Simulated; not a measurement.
**Zr$_{2}$Au: strain energy, fitted**

Zr$_{2}$Au, I4/mmm, a = 3.309 Å, c = 11.685 Å. The structure is a COD entry; whether it is the stable form wasn't checked. The program: PBE, PAW, 420 eV, Γ-centred 10×10×4 mesh on 6 atoms, Gaussian smearing 0.10 eV; no spin polarisation. Series: biaxial strain in the a-b plane, c and atoms relaxed; x is the strain in per cent. y is the free energy over the unstrained cell, V0 = 21.318 Å³/atom.

| x (%) | y (meV/atom) |
| --- | --- |
| -4.5 | ? |
| -3.0 | 10.92 |
| -1.5 | 3.07 |
| 0.0 | 0.00 |
| 1.5 | 2.74 |
| 3.0 | 11.44 |

Question: Fit y = c2 x² + c3 x³ to the other rows, turn c2 into a modulus, and predict the missing energy.

Answer: Least squares on the rows shown. y = 1.2451 x² + 0.0087293 x³. In eV per unit strain² c2 is 12.45; M is the biaxial modulus (E = M V0 ε²): 12.45 × 160.2 / (21.318) = 94 GPa. The unstrained cell keeps some stress along the strain, worth a slope of -0.21 meV/atom per %, which the form leaves out. With a term in x⁴ added, the coefficient of x² becomes 1.307, 5 % more, which shows how far this figure hangs on the form. At x = -4.5 the fit asked for gives 24.42 meV/atom. The run gave 23.30 meV/atom, so the fit is 1.12 meV/atom too high, 4.8 % of the span of the series, against an rms of 0.16 meV/atom on the fitted rows. The row lies outside the fitted range. With a term in x⁴ added, a fit to the same known rows predicts 22.71 meV/atom, a smaller miss on the other side.

Spin–orbit coupling is left out, which can shift energies with elements as heavy as these.

Wall time of the runs with 6 atoms in the input, where recorded: PBE single point, 22 s; PBE cell relaxation (5 runs), 96 s to 2.3 min each. They ran on one thread (processor not recorded). The times give a sense of scale, and aren't a controlled comparison. The program was a development build.
